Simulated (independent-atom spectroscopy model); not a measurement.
Simulated survey. Each area is atoms × Dirac-Hartree-Slater cross section × dipole angular factor (unpolarised light) × TPP-2M mean free path, with flat transmission and tabulated elemental binding energies, so there are no chemical shifts. The TPP-2M gap parameter is set to 0, which shortens the paths if the solid is an insulator. Listed are full shells bound by more than 14 eV, with kinetic energy above 150 eV and area above 1 % of the strongest (a doublet is listed only if both partners pass the cuts on binding and kinetic energy, and then whole if its stronger partner passes 1 %); Auger lines and the 2s levels of N, O and F are left out, and shallow levels are bands in real solids. Conditions: photon energy 1486.7 eV, 90° between source and analyser; density 4.707 g/cm³.

Q: Every element of the compound shows at least one peak. Which elements are present, and in what ratio?

```
binding energy (eV)  relative intensity
               41.7                 4.5
               48.9                18.9
               50.6                13.2
              123.0                26.6
              141.2                 6.9
              146.2                 3.6
              186.0                 7.8
              204.7                 3.6
              619.3               100.0
              630.8                68.4
              875.0                45.1
              931.0                19.9
             1072.0                12.7
```

In this model the signal per atom, relative to the largest, is 0.208 for the peak at 141.2, 1.00 for the peak at 619.3.

A: AsI₃. Assignments: 41.7 As 3d, 48.9 I 4d5/2, 50.6 I 4d3/2, 123.0 I 4p, 141.2 As 3p3/2, 146.2 As 3p1/2, 186.0 I 4s, 204.7 As 3s, 619.3 I 3d5/2, 630.8 I 3d3/2, 875.0 I 3p3/2, 931.0 I 3p1/2, 1072.0 I 3s. Intensity over signal per atom gives As 6.9/0.208 ≈ 33, I 100.0/1.00 ≈ 100, in the ratio 1 : 3.
